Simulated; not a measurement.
**A point defect in SnO**

Theory: DFT PBE, scalar-relativistic, plane waves, PAW. Settings: 420 eV cutoff, 3×3×3 k-mesh, Gaussian smearing of 0.02 eV, collinear spin in charge +1, -1 alone.

Host crystal, relaxed:

```cif
data_structure
_symmetry_space_group_name_H-M 'P 1'
_symmetry_Int_Tables_number 1
_cell_length_a 3.8683
_cell_length_b 3.8683
_cell_length_c 5.0662
_cell_angle_alpha 90.000
_cell_angle_beta 90.000
_cell_angle_gamma 90.000
_cell_volume 75.81
loop_
_atom_site_label
_atom_site_type_symbol
_atom_site_fract_x
_atom_site_fract_y
_atom_site_fract_z
_atom_site_occupancy
Sn1 Sn 0.00000 0.50000 0.22878 1
Sn2 Sn 0.50000 0.00000 0.77122 1
O1 O 0.50000 0.50000 0.00000 1
O2 O 0.00000 0.00000 0.00000 1
```

Supercell of 32 atoms, rows in host cell vectors: -2 0 1; 2 0 1; 0 2 -1. Atoms relax at the host's cell from a start displaced at random by 0.05 Å near the defect, so other minima may exist. The cell is small, so energies carry finite-size errors of tenths of an eV. The host's Kohn–Sham gap is 0.49 eV. Atoms are taken from and returned to the elements' standard states. Charged cells are corrected for image charges with the computed static dielectric tensor (mean 18.7) and aligned with the host's potential at far atoms (alignment terms reach 0.25 eV; the program doubts the alignment in some charges, where it is up to 0.25 eV). No band-filling term is added, and the Fermi level counts from the host's valence band top.

Spin-orbit coupling is left out, which matters for the bands and energies of heavy elements. Starting moments were lost in some runs.

The defect is a foreign atom on a Sn site at (0.000, 0.500, 0.229) of the host cell.

| charge | E_f at the valence band top (eV) | over the neutral state (eV) | moment (μB) | largest move (Å) | atoms near the site |
| --- | --- | --- | --- | --- | --- |
| +1 | -2.36 | -0.58 | 1.00 | 0.33 | 4 O at 2.05 Å |
| 0 | -1.78 | 0.00 | 0.00 | 0.38 | 4 O at 2.05 Å |
| -1 | -0.69 | 1.09 | 0.00 | 0.38 | 4 O at 2.05 Å |

Among the charges computed the stable one is +1 at the valence band top and stays so across the gap. In charge 0, -1 the extra carrier would gain by moving to a band edge of the host, so it isn't bound in the gap. In charge 0, -1 the cell has partly filled bands: a level of the defect may be part filled, the carrier may sit in the host's bands, or levels may cross between the k points, so transitions that involve it are doubtful.

Question: Which element is it? Judge by the nearest distance in charge 0 and covalent radii.
A. Sr
B. C
C. Hf
D. N
E. Y

Answer: C. The nearest neighbour is O at 2.05 Å, and the summed covalent radii with O are 1.42 Å for C, 2.41 Å for Hf, 1.37 Å for N, 2.61 Å for Sr, 2.56 Å for Y, so Hf fits best. Bonds can miss such sums by a tenth of an ångström or more.

Cost: 7 of the runs behind this (inputs of 2 to 32 atoms) took 6.6 s to 12 min of wall time each (median 39 s), on 1 to 4 threads of Intel Xeon Platinum 8259CL (Skylake/Cascade Lake) or Intel Xeon at 2.5 GHz (Skylake/Cascade Lake), where recorded. Among them: PBE single point, 25 s on 4 threads; PBE relaxation (3 runs), 6 to 12 min each on 4 threads. Launch command of the longest: `dft run input.yaml --threads 4 --pin off --max-ram 10240MiB --backend cpu --events-out ev --progress --plain --runs-dir out`. This isn't a like-for-like benchmark. Some machines were shared, and the program was a development build.
